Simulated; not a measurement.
KBr: Fe on a K site

Method: DFT PBE, scalar-relativistic, plane waves, PAW. Settings: 420 eV cutoff, 2×2×2 k-mesh, shifted by half a step, Gaussian smearing of 0.01 eV, collinear spin.

Host crystal, relaxed:

```cif
data_structure
_symmetry_space_group_name_H-M 'P 1'
_symmetry_Int_Tables_number 1
_cell_length_a 4.7376
_cell_length_b 4.7376
_cell_length_c 4.7376
_cell_angle_alpha 60.000
_cell_angle_beta 60.000
_cell_angle_gamma 60.000
_cell_volume 75.19
loop_
_atom_site_label
_atom_site_type_symbol
_atom_site_fract_x
_atom_site_fract_y
_atom_site_fract_z
_atom_site_occupancy
K1 K 0.00000 0.00000 0.00000 1
Br1 Br 0.50000 0.50000 0.50000 1
```

Supercell of 32 atoms, rows in host cell vectors: 1 1 -3; 1 1 1; 1 -3 1. Atoms relax at the host's cell, keeping the symmetry that the supercell leaves at the site. The cell is small, so energies carry finite-size errors of tenths of an eV. The host's Kohn–Sham gap is 4.32 eV. Atoms are taken from and returned to the elements' standard states. Charged cells are corrected for image charges with the computed static dielectric tensor (mean 5.7) and aligned with the host's potential at far atoms (alignment terms reach 0.17 eV; the program doubts the alignment in some charges, where it is up to 0.17 eV). No band-filling term is added, and the Fermi level counts from the host's valence band top.

Defect: Fe on a K site set at (0.000, 0.000, 0.000) of the host cell. In charge +1 some atom moved by up to 0.6 Å, so the relaxed defect can differ in kind from the start. Before relaxation its nearest neighbours are 6 Br at 3.35 Å.

```tsv
charge	E_f at the valence band top (eV)	over the neutral state (eV)	moment (μB)	largest move (Å)	atoms near the site
+1	2.44	-3.29	4.00	0.62	6 Br at 2.73 Å
0	5.72	0.00	3.09	0.44	6 Br at 2.91 Å
-1	9.97	4.25	4.00	0.13	6 Br at 3.48 Å
```

Among the charges computed the stable one is +1 at the valence band top, changing to 0 at 3.29 eV, changing to -1 at 4.25 eV. In charge +1, 0, -1 the cell has partly filled bands: a level of the defect may be part filled, the carrier may sit in the host's bands, or levels may cross between the k points, so transitions that involve it are doubtful. Fractional moments come from partly filled bands of the small cell.

Cost: 7 of the runs behind this took 4.4 s to 2.5 min of wall time each (median 18 s), on 1 to 4 threads of Intel Xeon Platinum 8581C (Emerald Rapids), where recorded. Among them: PBE single point, 6.9 s on 4 threads; PBE relaxation (3 runs), 67 s to 2.5 min each on 4 threads. Launch command of the longest: `dft run input.yaml --threads 4 --pin off --max-ram 6144MiB --backend cpu --events-out ev --progress --plain --runs-dir out`. The times give a sense of scale, and aren't a controlled comparison. Some machines were shared with other jobs. The program was a development build.
